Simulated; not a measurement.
**La on a Yb site in YbAl2Si2, calculated**

Computed with a plane-wave PAW code (scalar-relativistic, PAW set soft_2): PBE, no spin polarisation, 420 eV cutoff, k-mesh 3×3×3.

The relaxed host crystal (no gap at this level of theory):

```yaml
crystal:
  lattice:
    - [4.16384, 0.00000, 0.00000]
    - [-2.08192, 3.60599, 0.00000]
    - [0.00000, 0.00000, 6.73513]
  atoms:
    - { symbol: Al, position: [0.66667, 0.33333, 0.36138] }
    - { symbol: Al, position: [0.33333, 0.66667, 0.63862] }
    - { symbol: Si, position: [0.66667, 0.33333, 0.74511] }
    - { symbol: Si, position: [0.33333, 0.66667, 0.25489] }
    - { symbol: Yb, position: [0.00000, 0.00000, 0.00000] }
```

Supercell of 20 atoms, rows of the matrix [[1,0,-1],[1,0,1],[-2,-2,0]] times the cell vectors; La on a Yb site at (0.000, 0.000, 0.000) in fractions of the cell above. Atoms are relaxed at the host's cell, from a start shaken by 0.05 Å near the defect. The cell loses 1 of its 4 Yb, so this is a heavily doped crystal.

**Question.** How does the lattice relax around the defect?

**Answer.** Distances from the La atom (Å), by shell of the perfect crystal:

```
shell  perfect crystal    relaxed, charge 0
 6 Si             2.95  3.00 (2.99 to 3.01)
```

| charge | gap of the cell on the mesh (eV) |
| --- | --- |
| 0 | 0.00 |

Formation energy of the neutral defect: -0.37 eV, taking atoms from and to the elements' standard states (no corrections for gases), so it belongs to those chemical potentials alone.

A negative value doesn't mean that the atoms enter by themselves: with the elements as reservoirs, compounds of them would form first.

Relaxed cell at charge 0:

```
YbAl2Si2 La_Yb charge 0
1.0
     4.1638    0.0000   -6.7351
     4.1638    0.0000    6.7351
    -4.1638   -7.2120    0.0000
Al Si La Yb
8 8 1 3
Direct
  0.9858 0.3496 0.3364
  0.4841 0.8510 0.3362
  0.9867 0.3460 0.8338
  0.4866 0.8459 0.8337
  0.5137 0.1554 0.1701
  0.0136 0.6553 0.1701
  0.5161 0.1503 0.6676
  0.0145 0.6517 0.6674
  0.7945 0.5399 0.3356
  0.2973 0.0423 0.3407
  0.7933 0.5315 0.8330
  0.3002 0.0385 0.8330
  0.7000 0.9628 0.1708
  0.2070 0.4697 0.1709
  0.7029 0.9591 0.6631
  0.2057 0.4614 0.6683
  0.0001 0.0007 0.0019
  0.5002 0.5007 0.0019
  0.0001 0.0006 0.5019
  0.5001 0.5007 0.5019
```

Caveats: 4f shell without a U, which puts 4f levels too near the Fermi level; small supercell, so energies and levels can be off by tenths of an eV; one random start near the defect, so other minima are possible.

Wall time of the runs, where recorded: PBE single point (20 atoms), 6.8 s; PBE cell relaxation (5 atoms), 8.3 s; PBE relaxation (20 atoms), 44 s. They ran on 8 threads of Arm Neoverse V1. Launch command: `dft run input.yaml --threads 8 --pin off --max-ram 14336MiB --backend cpu --events-out ev --progress --plain --runs-dir out`. Each time covers all that its run computed. The machines were shared, and the program was a development build.
